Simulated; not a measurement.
Input file:

```yaml
crystal:
  lattice:
    - [2.1831441514, -6.1929928603, 0.0]
    - [2.1831441514, 6.1929928603, 0.0]
    - [0.0, 0.0, 4.9890342296]
  atoms:
    - { symbol: Tl, position: [0.3876916621, 0.6123083379, 0.75] }
    - { symbol: Tl, position: [0.6123083379, 0.3876916621, 0.25] }
    - { symbol: Br, position: [0.8656023865, 0.1343976135, 0.25] }
    - { symbol: Br, position: [0.1343976135, 0.8656023865, 0.75] }
basis:
  ecutwfc: 420
kpoints:
  mp_grid: { grid: [8, 8, 6] }
hamiltonian:
  xc: pbe
  dispersion: d3bj
scf:
  occupations: { method: gaussian, width: 0.02 }
output:
  forces: false
  stress: false
  eigenvalues: true
  eigenstates:
    kpoints:
      - [-0.5, -0.5, 0.419271]
      - [-0.493050836, -0.493050836, 0.419271]
      - [-0.506949164, -0.506949164, 0.419271]
      - [-0.519712909, -0.480287091, 0.419271]
      - [-0.480287091, -0.519712909, 0.419271]
      - [-0.5, -0.5, 0.435151589]
      - [-0.5, -0.5, 0.403390411]
      - [-0.509025331, -0.481147068, 0.419271]
      - [-0.490974669, -0.518852932, 0.419271]
      - [-0.495086199, -0.495086199, 0.430500272]
      - [-0.504913801, -0.504913801, 0.408041728]
      - [-0.513939131, -0.486060869, 0.430500272]
      - [-0.486060869, -0.513939131, 0.408041728]
      - [-0.507369152, -0.484606645, 0.428439662]
      - [-0.492630848, -0.515393355, 0.410102338]
      - [0.229167, 0.229167, 0.0]
      - [0.236116164, 0.236116164, 0.0]
      - [0.222217836, 0.222217836, 0.0]
      - [0.209454091, 0.248879909, 0.0]
      - [0.248879909, 0.209454091, 0.0]
      - [0.229167, 0.229167, 0.015880589]
      - [0.229167, 0.229167, -0.015880589]
      - [0.220141669, 0.248019932, 0.0]
      - [0.238192331, 0.210314068, 0.0]
      - [0.234080801, 0.234080801, 0.011229272]
      - [0.224253199, 0.224253199, -0.011229272]
      - [0.215227869, 0.243106131, 0.011229272]
      - [0.243106131, 0.215227869, -0.011229272]
      - [0.221797848, 0.244560355, 0.009168662]
      - [0.236536152, 0.213773645, -0.009168662]
    e_range: [-3.306795, 3.306795]
magnetization:
  noncollinear: true
  spin_orbit: true
checkpoint:
  read: start.run
  write: ck
  compress: false
  write_wavefunctions: false
  write_every: 100000
```

It can be run as
```bash
dft run input.yaml --threads 1 --pin off --backend cpu --events-out ev --progress --plain --runs-dir out  # memory cap (--max-ram) not shown
```

Theory: DFT PBE+D3(BJ), spin-orbit coupling, plane waves, PAW.

Abridged output:

```
Warning: checkpoint.read: basis.xc_grid differs: saved 2, current 1 (points along each axis for each point of the dense box; ...
Pseudopotentials: kind: paw_fr
Pseudopotential: Tl, paw_fr, valence charge 13, recommended cutoff 420 eV (normal)#standard-fr
Pseudopotential: Br, paw_fr, valence charge 7, recommended cutoff 420 eV (normal)#standard-fr
Functional definition: PBE
non-collinear run that drives no moment, with spin-orbit: no starting moment large enough to seed its density (crystal.atoms[].spin), no starting occupations that ask for one, no magnetisation constraint and no magnetic field, so the semilocal B_xc is pinned to zero
Crystal: 4 atoms, lattice volume = 134.905 Å³
Basis set: ecut = 420 eV, 2643 PW (Γ)
Bands: 48, of which v1, the nominal top of the filled ones, is band 40 counted from 1 (39 counted from 0)
Symmetry: 8 space group operations + 8 with time reversal
Magnetic group: BNS 63.458 (UNI 556), of the structure as read, at distance tolerance 5.1e-5 Å
k-points: 84 of 384
Projection manifold: j_resolved (fully-relativistic pseudo-atomic orbitals)
Initial density: read from a saved state, or passed on in memory by an earlier SCF of this step, an earlier step, the calling program or the single point that the run made first
Initial wavefunctions: pseudopotential atomic-orbital guess
Functional: x = pbe(κ = 0.804, μ = 0.21951497), c = pbe(β = 0.06672455)
SCF iter   1: F=—  HF=-28531.157802 eV  |F-HF|=—  |Δ(HF+E_count)|=         —  Δρ=3.02e-6  dr2=1.89e-8  dr2_m=0.00e0 (ungated) ethr=6.54e-8  |M|=0.00e0 ∫|m|=0.00e0 μB  |m|>n=0.0e0 m-floor=0.0e0 τ_xc=0.0e0  β_m=0.30  ⟨swp⟩=4.5  Hψ=16987  notcnv=0
spin=Noncollinear: Resta preconditioning applied to the charge; magnetization (m_x, m_y, m_z) channels mix plain (no charge-response kernel on spin).
SCF iter   2: F=-28531.157802 eV  HF=-28531.157802 eV  |F-HF|=2.49e-8  |Δ(HF+E_count)|=   1.00e-8  Δρ=2.45e-6  dr2=1.16e-8  dr2_m=0.00e0 (ungated) ethr=4.74e-11  |M|=0.00e0 ∫|m|=0.00e0 μB  |m|>n=0.0e0 m-floor=0.0e0 τ_xc=0.0e0  ⟨swp⟩=5.8  Hψ=7368  notcnv=0
SCF 1 converged in 2 iterations: F = -28531.157802 eV  dr2 = 1.16e-8
SCF converged after 2 iterations
Magnetization: |M| = 0.0000 μB, M = (+0.0000, +0.0000, +0.0000) μB
Absolute magnetization: 0.0000 μB (∫|m|)
  site 0: m = (+0.0000, +0.0000, +0.0000) μB, |m| = 0.0000 μB  (R = 1.29 Å)
  site 1: m = (+0.0000, +0.0000, +0.0000) μB, |m| = 0.0000 μB  (R = 1.29 Å)
  site 2: m = (+0.0000, +0.0000, +0.0000) μB, |m| = 0.0000 μB  (R = 1.29 Å)
  site 3: m = (+0.0000, +0.0000, +0.0000) μB, |m| = 0.0000 μB  (R = 1.29 Å)
Free energy (F): -28531.157802 eV
Harris-Foulkes:  -28531.157802 eV  (|F-HF|=2.49e-8)
Internal energy: -28531.157802 eV  (E = F + TS)
E sigma→0 (E₀):  -28531.157802 eV
Fermi energy:    5.375644 eV
--- Per-component energies (eV) ---
  E_band       = -110.374189
  E_kinetic    = 930.263498
  E_local      = -2590.148586  (includes V_loc(G=0)·N_el)
  E_nonlocal   = 774.202982
  E_hartree    = 913.732788
  E_xc         = -990.724036
  E_vxc        = -491.519311  (∫ρ·V_xc dr)
  E_paw        = -24890.681494  (= ΣΔE_a)
  E_vpaw       = -560.638046  (= ΣTr[D̂ρ^β])
  E_aug_tail   = 0.000066  (compensation charges beyond the density's cutoff)
  E_ewald      = -2676.784113
  E_disp       = -1.018908  (pairwise vdW)
  E_smearing   =  0.000000  (= −TS)
--- Band table (eV; the first three rows and the last of 84) ---
  k-point 0: bands = ["-9.3332", "-9.3332", "-9.0906", "-9.0906", "-6.7631", "-6.7631", "-6.7485", "-6.7485", "-6.7403", "-6.7403", "-6.6706", "-6.6706", "-4.6131", "-4.6131", "-4.5903", "-4.5903", "-4.5657", "-4.5657", "-4.5326", "-4.5326", "-4.5188", "-4.5188", "-4.4640", "-4.4640", "0.0037", "0.0037", "0.8313", "0.8313", "1.4788", "1.4788", "1.9245", "1.9245", "2.6643", "2.6643", "2.9439", "2.9439", "3.1222", "3.1222", "3.4438", "3.4438", "8.7325", "8.7325", "9.3844", "9.3844", "9.7574", "9.7574", "10.6514", "10.6514"]
  k-point 1: bands = ["-9.3038", "-9.3038", "-9.0921", "-9.0921", "-6.7615", "-6.7615", "-6.7486", "-6.7486", "-6.7409", "-6.7409", "-6.6804", "-6.6804", "-4.6120", "-4.6120", "-4.5910", "-4.5910", "-4.5661", "-4.5661", "-4.5376", "-4.5376", "-4.5190", "-4.5190", "-4.4778", "-4.4778", "-0.1533", "-0.1533", "0.3248", "0.3248", "1.5649", "1.5649", "2.4487", "2.4487", "2.8543", "2.8543", "3.0427", "3.0427", "3.3072", "3.3072", "3.4751", "3.4751", "8.3925", "8.3925", "8.9537", "8.9537", "9.5012", "9.5012", "10.4841", "10.4841"]
  k-point 2: bands = ["-9.2316", "-9.2316", "-9.1077", "-9.1077", "-6.7564", "-6.7564", "-6.7491", "-6.7491", "-6.7403", "-6.7403", "-6.7043", "-6.7043", "-4.6088", "-4.6088", "-4.5896", "-4.5896", "-4.5712", "-4.5712", "-4.5431", "-4.5431", "-4.5215", "-4.5215", "-4.5077", "-4.5077", "-0.4129", "-0.4129", "-0.2371", "-0.2371", "1.8429", "1.8429", "2.5810", "2.5810", "3.1217", "3.1217", "3.2176", "3.2176", "3.8556", "3.8556", "3.9616", "3.9616", "7.5871", "7.5871", "8.1839", "8.1839", "9.2941", "9.2941", "9.4809", "9.4809"]
  k-point 83: bands = ["-9.1375", "-9.1375", "-9.1375", "-9.1375", "-6.7564", "-6.7564", "-6.7564", "-6.7564", "-6.7333", "-6.7333", "-6.7333", "-6.7333", "-4.6051", "-4.6051", "-4.6051", "-4.6051", "-4.5602", "-4.5602", "-4.5602", "-4.5602", "-4.5360", "-4.5360", "-4.5360", "-4.5360", "-0.8321", "-0.8321", "-0.8321", "-0.8321", "3.0507", "3.0507", "3.0507", "3.0507", "3.4115", "3.4115", "3.4115", "3.4115", "4.3948", "4.3948", "4.3948", "4.3948", "6.5450", "6.5450", "6.5450", "6.5450", "9.2135", "9.2135", "9.2135", "9.2135"]
```

The calculation finished and met its thresholds.

The run starts from the saved density of an earlier one, so iterations and time are fewer than from atoms.

The run behind this (4 atoms in its input, 2 SCF iterations) took 98 s of wall time on one thread (processor not recorded). The program was a development build.
